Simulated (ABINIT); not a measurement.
# TaRu (Cmmm) in ABINIT: single point with PBEsol

Aim: the single point of TaRu with PBEsol.

Everything below comes from runs of ABINIT 10.8.3 (patched build). Logs are shortened: lines on timing, memory, paths and dates and some standing lists are left out, and cuts for length are marked. The log counts tension as positive stress, the text compression.

## 1. The undisturbed crystal

It takes space group Cmmm (No. 65, orthorhombic). The conventional cell has a = 3.308 Å, b = 4.683 Å, c = 4.162 Å, α = 90.00°, β = 90.00°, γ = 90.00°. Ta (site symmetry mmm) is surrounded by 4 Ru at 2.66 Å and 4 Ta at 2.87 Å. Ru (site symmetry mmm) has 4 Ta at 2.66 Å and 4 Ru at 2.87 Å as nearest neighbours.

The cell comes from a database or a generator and needn't be the stable form of this composition.

## 2. Single point, PBEsol (atoms moved at random, drawn with an rms of 0.05 Å)

Input file run.abi:

```
# Pseudopotentials
pp_dirpath "./"
pseudos "Ta.upf, Ru.upf"

# Structure
acell 5.4177070501 5.4177070501 7.8658394848
rprim
     0.5769668843    -0.8167675400     0.0000000000
     0.5769668843     0.8167675400     0.0000000000
     0.0000000000     0.0000000000     1.0000000000
ntypat 2
znucl 73 44
natom 2
typat 1 2
xred
     0.5082850000     0.5093980000     0.4959540000
     0.0104280000    -0.0221210000    -0.0138380000
chkprim 0
chksymtnons 0
tolsym 1.0e-6

# Plane-wave basis
ecut 42.0

# k points
kptopt 1
ngkpt 10 10 7
nshiftk 1
shiftk 0.0 0.0 0.0

# Exchange and correlation
ixc -116133

# Bands and occupations
nband 19
occopt 3
tsmear 0.00183747

# SCF cycle
nstep 100
tolvrs 1.0e-10

# Output
iomode 3
prtwf 0
prtden 0
prteig 0
prtebands 0
```

Potentials or basis: PseudoDojo NC SR PBEsol v0.4.1 standard.

On the command line:

```console
$ abinit run.abi > log 2>&1
```

run.abo:

```text
.Version 10.8.3 of ABINIT
 Symmetries : space group P1 (#  1); Bravais aP (primitive triclinic)
================================================================================
 Values of the parameters that define the memory need of the present run
     intxc =       0    ionmov =       0      iscf =       7    lmnmax =       8
     lnmax =       8     mgfft =      48  mpssoang =       4    mqgrid =    3001
     natom =       2  nloc_mem =       1    nspden =       1   nspinor =       1
    nsppol =       1      nsym =       1    n1xccc =    2501    ntypat =       2
    occopt =       3   xclevel =       2
       mpw =        2864          nfft =       49152          nkpt =         352
================================================================================
================================================================================

--------------------------------------------------------------------------------
------------- Echo of variables that govern the present computation ------------
--------------------------------------------------------------------------------
 -outvars: echo values of preprocessed input variables --------
            acell      5.4177070501E+00  5.4177070501E+00  7.8658394848E+00 Bohr
              amu      1.80947900E+02  1.01070000E+02
          chkprim           0
      chksymtnons           0
             ecut      4.20000000E+01 Hartree
                       outvar_i_n : Printing only first  50 k-points.
              ixc     -116133
                       outvar_i_n : Printing only first  50 k-points.
         kptrlatt       10    0    0      0   10    0      0    0    7
          kptrlen      5.41770705E+01
            natom           2
            nband          19
            ngfft          32      32      48
             nkpt         352
            nstep         100
             nsym           1
           ntypat           2
                       prtocc : prtvol=0, do not print more k-points.
           occopt           3
           prtden           0
        prtebands           0
           prteig           0
            prtwf           0
            rprim      5.7696688430E-01 -8.1676754000E-01  0.0000000000E+00
                       5.7696688430E-01  8.1676754000E-01  0.0000000000E+00
                       0.0000000000E+00  0.0000000000E+00  1.0000000000E+00
          spgroup           1
           tolsym      1.00000000E-06
           tolvrs      1.00000000E-10
           tsmear      1.83747000E-03 Hartree
            typat      1  2
                       outvars : Printing only first  50 k-points.
           xangst      1.6833718382E+00  2.6062152672E-03  2.0643703351E+00
                      -1.9341648533E-02 -7.6217161483E-02 -5.7599609435E-02
            xcart      3.1811117423E+00  4.9250330801E-03  3.9010945558E+00
                      -3.6550418551E-02 -1.4402956130E-01 -1.0884748679E-01
             xred      5.0828500000E-01  5.0939800000E-01  4.9595400000E-01
[... 99 lines left out ...]
 Atom  Sphere_radius  Integrated_density
    1        2.00000          9.23578331
    2        2.00000         12.88267581
================================================================================

 ----iterations are completed or convergence reached----

 Mean square residual over all n,k,spin=   84.743E-08; max=  11.349E-04
 reduced coordinates (array xred) for    2 atoms
       0.508285000000      0.509398000000      0.495954000000
       0.010428000000     -0.022121000000     -0.013838000000
 rms dE/dt=  3.9710E-02; max dE/dt=  5.6751E-02; dE/dt below (all hartree)
    1      -0.012272252748      0.036870041245      0.056750710000
    2       0.012271978960     -0.036870288371     -0.056751208932

 cartesian coordinates (angstrom) at end:
    1      1.68337183819912     0.00260621526717     2.06437033513018
    2     -0.01934164853305    -0.07621716148336    -0.05759960943461

 cartesian forces (hartree/bohr) at end:
    1     -0.00393463327943    -0.00555279096474    -0.00721486366153
    2      0.00393463327943     0.00555279096474     0.00721486366153
 frms,max,avg= 5.7262287E-03 7.2148637E-03   4.166E-08 -1.506E-09  3.172E-08 h/b

 cartesian forces (eV/Angstrom) at end:
    1     -0.20232697812661    -0.28553599186434    -0.37100320628727
    2      0.20232697812661     0.28553599186434     0.37100320628727
 frms,max,avg= 2.9445452E-01 3.7100321E-01   2.142E-06 -7.746E-08  1.631E-06 e/A
 length scales=  5.417707050100  5.417707050100  7.865839484800 bohr
              =  2.866927104316  2.866927104316  4.162422997153 angstroms
 Fermi (or HOMO) energy (hartree) =   0.55525   Average Vxc (hartree)=  -0.50534
 Eigenvalues (hartree) for nkpt= 352  k points:
 kpt#   1, nband= 19, wtk=  0.00143, kpt=  0.0000  0.0000  0.0000 (reduced coord)
  -2.11261   -1.93973   -1.01489   -1.00720   -1.00081   -0.70987   -0.69452   -0.68919
   0.25339    0.35526    0.42178    0.45835    0.49704    0.54281    0.54384    0.59073
   0.64654    0.68472    0.69206
      occupation numbers for kpt#   1
   2.00000    2.00000    2.00000    2.00000    2.00000    2.00000    2.00000    2.00000
   2.00000    2.00000    2.00000    2.00000    2.00000    1.99771    1.99599    0.00000
   0.00000    0.00000    0.00000
 prteigrs : prtvol=0 or 1, do not print more k-points.

--- !EnergyTerms
iteration_state     : {dtset: 1, }
comment             : Components of total free energy in Hartree
kinetic             :  4.96839540270373E+01
hartree             :  2.39742254417501E+01
xc                  : -3.16593471718504E+01
Ewald energy        : -1.27662320512892E+02
psp_core            :  5.59103265943602E+00
local_psp           : -9.82165450443045E+01
non_local_psp       :  1.21773626390169E+01
internal            : -1.66111637961806E+02
'-kT*entropy'       : -7.30043769768960E-04
total_energy        : -1.66112368005576E+02
total_energy_eV     : -4.52014780603427E+03
band_energy         : -1.25803972899120E+01
...

 Cartesian components of stress tensor (hartree/bohr^3)
  sigma(1 1)=  2.48238056E-04  sigma(3 2)= -7.50303985E-06
  sigma(2 2)=  3.26774723E-04  sigma(3 1)= -7.33318847E-06
  sigma(3 3)=  2.58270322E-04  sigma(2 1)=  2.93863366E-06

-Cartesian components of stress tensor (GPa)         [Pressure= -8.1720E+00 GPa]
- sigma(1 1)=  7.30341575E+00  sigma(3 2)= -2.20747054E-01
- sigma(2 2)=  9.61404426E+00  sigma(3 1)= -2.15749854E-01
- sigma(3 3)=  7.59857522E+00  sigma(2 1)=  8.64575872E-02

== END DATASET(S) ==============================================================
================================================================================

 -outvars: echo values of variables after computation  --------
            acell      5.4177070501E+00  5.4177070501E+00  7.8658394848E+00 Bohr
           etotal     -1.6611236801E+02
            fcart     -3.9346332794E-03 -5.5527909647E-03 -7.2148636615E-03
                       3.9346332794E-03  5.5527909647E-03  7.2148636615E-03
            rprim      5.7696688430E-01 -8.1676754000E-01  0.0000000000E+00
                       5.7696688430E-01  8.1676754000E-01  0.0000000000E+00
                       0.0000000000E+00  0.0000000000E+00  1.0000000000E+00
           strten      2.4823805579E-04  3.2677472269E-04  2.5827032210E-04
                      -7.5030398464E-06 -7.3331884749E-06  2.9386336606E-06
           xangst      1.6833718382E+00  2.6062152672E-03  2.0643703351E+00
                      -1.9341648533E-02 -7.6217161483E-02 -5.7599609435E-02
             xred      5.0828500000E-01  5.0939800000E-01  4.9595400000E-01
                       1.0428000000E-02 -2.2121000000E-02 -1.3838000000E-02
 Calculation completed.
```

It took 12 min on 1 thread of Arm Neoverse V1, shared host; peak memory 0.35 GiB.

Results:

```yaml
Free_energy: -4520.1478 eV
Pressure: -8.2 GPa
Largest_force: 0.510 eV/Å
Band_gap_on_the_k_mesh: none (metal or under the smearing width)
Valence_electrons_inside_the_program's_atomic_spheres: Ta 9.24; Ru 12.88
```

Forces in eV/Å, atoms in the order of the input:
```
Ta  -0.202 -0.286 -0.371
Ru   0.202  0.286  0.371
```

Stress tensor (GPa, compression positive):
```
-7.30 -0.09  0.22
-0.09 -9.61  0.22
 0.22  0.22 -7.60
```

The run has no spin-orbit coupling, so splittings on Ta are missing.
